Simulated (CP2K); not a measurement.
SiC (Moissanite 3C):

```xyz
2
Lattice="3.0816 0.0000 0.0000 1.5408 2.6687 0.0000 1.5408 0.8896 2.5161" Properties=species:S:1:pos:R:3 pbc="T T T"
Si    0.0000    0.0000    0.0000
C     4.6224    2.6687    1.8871
```

Base run:

| Quantity | Value |
| --- | --- |
| Program | CP2K 2026.2 |
| Functional | PBEsol |
| Potentials or basis | POTENTIAL_UZH Si GTH-PBE-q4, C GTH-PBE-q4; TZVP-MOLOPT-PBE-GTH basis |
| Density cutoff | 6123 eV |
| k mesh | 10 × 10 × 10 |
| Occupations | fermi-dirac, width 0.05 eV |
| Spin | no spin polarisation |

Its results: band gap on the k mesh 1.41 eV, indirect (least direct gap 4.62 eV); pressure 1.7 GPa.

Problem. The run is repeated on the same cell with these changes: functional from PBEsol to PBE; occupations from fermi-dirac, width 0.05 eV to gaussian, width 0.03 eV. What comes out?

Solution. Band gap on the k mesh 1.55 eV, indirect (least direct gap 4.73 eV); pressure 2.7 GPa.

Caveats: the basis of atomic orbitals isn't converged, which shifts pressures, moduli and gaps; the potentials were made for another functional, which shifts forces and pressure (some runs).

A k mesh can miss the band edges.

Not every run made on this cell is shown here.

Wall time of the runs with 2 atoms in the input: PBE single point, 52 s on one thread of Arm Neoverse V2; PBEsol single point, 2.8 min on one thread of Arm Neoverse N1. Launch command: `OMP_NUM_THREADS=1 cp2k.psmp -i sic_scf.inp -o sic_scf.out`. The times give a sense of scale, and aren't a controlled comparison. The hosts were shared with other jobs.
